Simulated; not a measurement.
A point defect in SnS

Computed with DFT PBE, scalar-relativistic, plane waves, PAW. Run with 420 eV cutoff, 2×2×2 k-mesh, Gaussian smearing of 0.01 eV, collinear spin in charge 0 alone.

Host crystal, relaxed:

```xyz
8
Lattice="11.4474 0.0000 0.0000 0.0000 4.0223 0.0000 0.0000 0.0000 4.4566" Properties=species:S:1:pos:R:3 pbc="T T T"
Sn    7.1149    1.0056    1.6467
Sn    4.3326    3.0167    2.8099
Sn   10.0563    3.0167    3.8750
Sn    1.3912    1.0056    0.5816
S     4.0049    1.0056    0.1008
S     7.4425    3.0167    4.3558
S     1.7188    3.0167    2.3290
S     9.7286    1.0056    2.1275
```

Supercell of 32 atoms, rows in host cell vectors: 0 0 2; 0 2 -1; -1 0 0. Atoms relax at the host's cell from a start displaced at random by 0.06 Å near the defect, so other minima may exist. The cell is small, so energies carry finite-size errors of tenths of an eV. The host's Kohn–Sham gap is 0.93 eV. Atoms are taken from and returned to the elements' standard states. Charged cells are corrected for image charges with the computed static dielectric tensor (mean 29.9) and aligned with the host's potential at far atoms (alignment terms reach 0.06 eV). No band-filling term is added, and the Fermi level counts from the host's valence band top.

Starting moments were lost in some runs.

The defect is an interstitial at (0.042, 0.250, 0.650) of the host cell.

```json
{"charge": "0", "E_f at the valence band top (eV)": "-1.65", "over the neutral state (eV)": "0.00", "moment (μB)": "1.00", "largest move (Å)": "1.37", "atoms near the site": "1 Sn at 2.03 Å, 2 Sn at 2.78 Å"}
{"charge": "-1", "E_f at the valence band top (eV)": "-1.27", "over the neutral state (eV)": "0.39", "moment (μB)": "0.00", "largest move (Å)": "1.29", "atoms near the site": "1 Sn at 2.13 Å, 1 Sn at 2.28 Å, 1 S at 2.83 Å, 1 S at 2.89 Å"}
```

Among the charges computed the stable one is 0 at the valence band top, changing to -1 at 0.39 eV. In charge 0 the cell has partly filled bands: a level of the defect may be part filled, the carrier may sit in the host's bands, or levels may cross between the k points, so transitions that involve it are doubtful. Other sites of the defect weren't tried.

Which element is it? Judge by the nearest distance in charge 0 and covalent radii.
A. Ge
B. Ti
C. F
D. Bi
E. Mn

C. The nearest neighbour is Sn at 2.03 Å, and the summed covalent radii with Sn are 2.87 Å for Bi, 1.96 Å for F, 2.59 Å for Ge, 2.78 Å for Mn, 2.99 Å for Ti, so F fits best. Bonds can miss such sums by a tenth of an ångström or more.

Time and hardware: 6 of the runs behind this (inputs of 2 to 33 atoms) took 3.8 s to 13 min of wall time each (median 21 s), on 1 to 10 threads of various Arm Neoverse and Intel Xeon processors (where recorded). For example: PBE single point (32 atoms), 17 s on 4 threads; PBE relaxation (2 runs, 33 atoms), 6.3 to 13 min each on 4 threads. Launch command of the longest: `dft run input.yaml --threads 4 --pin off --max-ram 10240MiB --backend cpu --events-out ev --progress --plain --runs-dir out`. This isn't a like-for-like benchmark. Some machines were shared, so the times are rough. The program was a development build.
